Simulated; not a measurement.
A run of the program is set up as follows.

File input.yaml:

```yaml
crystal:
  lattice:
    - [-2.4772904627, 2.4772904627, 3.6556712422]
    - [2.4772904627, -2.4772904627, 3.6556712422]
    - [2.4772904627, 2.4772904627, -3.6556712422]
  atoms:
    - { symbol: Si, position: [0.75, 0.25, 0.5] }
    - { symbol: Si, position: [0.0, 0.0, 0.0] }
    - { symbol: O, position: [0.875, 0.02821387, 0.65321387] }
    - { symbol: O, position: [0.77821387, 0.125, 0.15321387] }
    - { symbol: O, position: [0.97178613, 0.625, 0.84678613] }
    - { symbol: O, position: [0.375, 0.22178613, 0.34678613] }
hamiltonian:
  xc: pbe
  pseudopotentials: { kind: paw, source: jth }
kpoints:
  mp_grid: { grid: [8, 8, 8] }
  band_path:
    path:
      - [[0.0, 0.0, 0.0], [0.0, 0.0, 0.5], [-0.2296093669, 0.2296093669, 0.5], [-0.3648046834, 0.3648046834, 0.3648046834], [0.0, 0.0, 0.0], [0.5, 0.5, -0.5], [0.3648046834, 0.6351953166, -0.3648046834], [0.0, 0.5, 0.0], [0.25, 0.25, 0.25], [0.5, 0.5, -0.2296093669], [0.5, 0.5, -0.5]]
      - [[0.0, 0.0, 0.5], [0.25, 0.25, 0.25]]
    npoints: 14
scf:
  occupations: { method: fermi_dirac, width: 0.05 }
  n_extra_bands: 15
output:
  forces: true
  stress: true
  eigenvalues: true
  fatbands: false
  write_density: true
  write_potential: true
  elf: true
  volumetric_format: npy
```

Potentials or basis: JTH PAW.

Command:

```sh
$ dft run input.yaml --threads 2 --pin off --max-ram 5632MiB --backend cpu --events-out ev --progress --plain --runs-dir out
```

**Question.** Estimate the largest force.

**Answer.** 0.135 eV/Å.

**Question.** Predict the band gap on the k mesh.

**Answer.** 5.92 eV, direct.

Levels at the corners of the path, in eV from the valence-band top:
```
point  band 13  band 14  band 15  band 16  band 17  band 18  band 19  band 20
    Γ    -1.53    -0.69     0.00     0.00     5.92     8.87    10.68    10.68
    X    -0.97    -0.97    -0.33    -0.33     9.15     9.15    10.27    10.27
    Y    -1.07    -1.07    -0.46    -0.46     9.54     9.54     9.66     9.66
    S    -1.41    -1.12    -0.63    -0.26     9.14     9.42     9.42    10.19
    Γ    -1.53    -0.69     0.00     0.00     5.92     8.87    10.68    10.68
    Z    -1.46    -1.46    -0.31    -0.31     8.93     8.93    10.30    10.30
   S1    -1.41    -1.12    -0.63    -0.26     9.14     9.42     9.42    10.19
    N    -1.48    -0.78    -0.48    -0.14     8.22     9.00     9.78    10.27
    P    -1.00    -1.00    -0.44    -0.44     9.48     9.48     9.61     9.61
   Y1    -1.07    -1.07    -0.46    -0.46     9.54     9.54     9.66     9.66
    Z    -1.46    -1.46    -0.31    -0.31     8.93     8.93    10.30    10.30
    X    -0.97    -0.97    -0.33    -0.33     9.15     9.15    10.27    10.27
    P    -1.00    -1.00    -0.44    -0.44     9.48     9.48     9.61     9.61
```

Expect the measured gap to be larger: semilocal functionals such as PBE lack the derivative discontinuity.

The PBE band structure behind this (6 atoms in its input) took 1.8 min of wall time on 2 threads of Arm Neoverse V2, with a peak memory of 1.9 GiB. The host was shared, so the time is rough. The program was a development build.
